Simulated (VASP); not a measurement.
Runs of VASP 6.6.1 on FeSb2S4 (Berthierite). The structure is orthorhombic, space group Pnma (No. 62). The conventional cell has a = 11.401 Å, b = 3.758 Å, c = 14.148 Å, α = 90.00°, β = 90.00°, γ = 90.00°. Around Fe (site symmetry m) lie 6 S at 2.45 to 2.62 Å. Sb (site symmetry m) has 3 S at 2.49 to 2.59 Å as nearest neighbours. Sb (site symmetry m) has 3 S at 2.42 to 2.51 Å as nearest neighbours. S (site symmetry m) is surrounded by 1 Sb at 2.42 Å and 2 Fe at 2.50 Å. Around S (site symmetry m) lie 1 Fe at 2.45 Å and 2 Sb at 2.51 Å. S (site symmetry m) is surrounded by 1 Fe at 2.50 Å and 2 Sb at 2.59 Å. S (site symmetry m) has 1 Sb at 2.49 Å and 2 Fe at 2.62 Å as nearest neighbours. 

```tsv
level	spin	U	gap on the mesh (eV)	pressure (GPa)	moment (μB)	largest force (eV/Å)
PBEsol+U	collinear, ferromagnetic start	Fe d U = 2 eV	0.52	-0.9	16.00	0.47
PBEsol	collinear, ferromagnetic start	-	none	-1.7	15.99	(a)
PBEsol+U	collinear, ferromagnetic start	Fe d U = 4.0 eV	1.03	-0.3	(b)	0.35
PBEsol	off	-	0.04	-6.3	-	1.93
PBEsol+U	collinear, ferromagnetic start	Fe d U = 6 eV	1.04	0.2	16.00	0.33
```

Alike in all rows: task electric field gradients; potentials or basis VASP PAW PBE potentials, release 64 (Fe, Sb, S); cell as given; k mesh 2 × 6 × 2; cutoff (eV) 520; smearing fermi-dirac 0.02 eV.

Question: Estimate the missing entries.

Answer: (a) 0.75; (b) 0.00.

Caveats: the PAW data sets were made with another functional, which shifts forces and pressure a little; spin-orbit coupling is left out, which moves the levels of the heavy elements (some runs).

A k mesh can miss the band edges, and the runs leave out spin-orbit coupling on Sb.

A gap of «none» marks a metal or a gap under the smearing width.

Time and hardware: 5 timed runs behind this (inputs of 28 atoms) took 33 to 73 min of wall time each (median 65 min), on one MPI rank of AMD EPYC 9R45 (Zen 5). Launch command: `mpirun -np 1 vasp_std > vasp.out`. The hosts were shared, so the times are rough.
